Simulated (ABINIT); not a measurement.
Runs of ABINIT 10.8.3 (patched build) on BW. The structure is orthorhombic, space group Cmcm (No. 63). The conventional cell has a = 3.162 Å, b = 8.482 Å, c = 3.095 Å, α = 90.00°, β = 90.00°, γ = 90.00°. W (site symmetry m2m) has 7 B at 2.32 to 2.50 Å as nearest neighbours. Around B (site symmetry m2m) lie 2 B at 1.86 Å. The cell comes from a database or a generator and needn't be the stable form of this composition.

```csv
task,level,potentials or basis,cell,k mesh,cutoff (eV),cell freedom (optcell),cutoff smearing ecutsm (Ha),optimiser (ionmov),force stop (Ha/bohr),fine-grid cutoff,gap on the mesh (eV),pressure (GPa),relaxed volume (Å³/atom),largest force (eV/Å)
relaxation of cell and atoms,PBE,JTH PAW PBE v2.0,relaxed,7 × 7 × 7,435,2,0.5,22,0.0002,870.764 eV,none,0.0,(a),0.01
single point,PBEsol,PseudoDojo NC SR PBEsol v0.4.1 standard,"atoms moved at random, drawn with an rms of 0.05 Å",9 × 9 × 9,1034,-,-,-,-,-,none,-1.7,-,1.29
relaxation of cell and atoms,PBE+D3(BJ),JTH PAW PBE v2.0,relaxed,7 × 7 × 7,435,2,0.5,22,0.0002,870.764 eV,none,0.0,10.27,0.01
relaxation of cell and atoms,PBE+D3,JTH PAW PBE v2.0,relaxed,7 × 7 × 7,435,2,0.5,22,0.0002,870.764 eV,none,0.0,10.31,-
```

Alike in all rows: no spin polarisation; smearing fermi-dirac 0.05 eV.

Q: Estimate the missing entries.

A: (a) 10.51.

Caveats: pairwise dispersion overbinds metals, which lowers pressure and volume (some runs).

A k mesh can miss the band edges, and the runs leave out spin-orbit coupling on W.

A gap of «none» marks a metal or a gap under the smearing width.

Wall-clock times with 4 atoms in the input: PBE+D3 cell relaxation, 5.9 min; PBE+D3(BJ) cell relaxation, 5.9 min; PBE cell relaxation, 6.1 min; PBEsol single point, 17 min. They ran on one thread of Arm Neoverse V2. Launch command: `abinit run.abi > log 2>&1`. Each time covers all that its run computed. The hosts were shared with other jobs.
